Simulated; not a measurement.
A (001) slab of NbRh (P4/mmm (No. 123)), 6 planes, outer planes Nb (top) and Rh (bottom), with 6 atoms (Nb3Rh3) in a surface cell of A = 8.197 Å², as cut from the bulk:

```yaml
crystal:
  lattice:
    - [2.86302, 0.00000, 0.00000]
    - [0.00000, 2.86302, 0.00000]
    - [0.00000, 0.00000, 24.68397]
  atoms:
    - { symbol: Rh, position: [0.50000, 0.50000, 0.30384] }
    - { symbol: Nb, position: [0.00000, 0.00000, 0.38230] }
    - { symbol: Rh, position: [0.50000, 0.50000, 0.46077] }
    - { symbol: Nb, position: [0.00000, 0.00000, 0.53923] }
    - { symbol: Rh, position: [0.50000, 0.50000, 0.61770] }
    - { symbol: Nb, position: [0.00000, 0.00000, 0.69616] }
```

All numbers below come from DFT PBE, scalar-relativistic, plane waves, PAW. Cutoff 420 eV; k points 12×12×1 on the computed 6-atom cell (Γ-centred); Gaussian smearing, width 0.10 eV; no spin polarisation. The cell repeats along c with a dipole correction in the vacuum.

Against the same 6 atoms in the bulk, the slab as cut lies 2.758 eV higher and the relaxed slab 2.666 eV higher.

(1) Work out the surface energy before and after relaxation.

(2) What is the ideal work of this cut, per area?

Results:

(1) The slab has two faces, so γ = (E_slab − N·E_bulk)/(2A), the mean of both. As cut: 2.758/(2 × 8.197) = 0.1682 eV/Å², and 1 eV/Å² = 16.02 J/m², so γ = 2.70 J/m². Relaxed: 2.666/(2 × 8.197) = 0.1626 eV/Å² = 2.61 J/m². Relaxation recovers 3 % of the cost of cutting.

(2) Griffith's ideal work is 2γ: 5.39 J/m² if the new faces stay rigid, 5.21 J/m² if they relax. One thickness was run, 6 planes, so γ can still shift with it.

Wall-clock times, where recorded: PBE single point (2 runs, 2 to 6 atoms), 3.4 to 36 s each; PBE cell relaxation (2 atoms), 47 s; PBE relaxation (6 atoms), 2.6 min. They ran on one thread of Arm Neoverse V1 or Intel Xeon Platinum 8488C (Sapphire Rapids), where recorded. Launch command of the longest: `dft run input.yaml --threads 1 --pin off --max-ram 3072MiB --backend cpu --events-out ev --progress --plain --runs-dir out`. This isn't a like-for-like benchmark. Some hosts were shared, and the program was a development build.
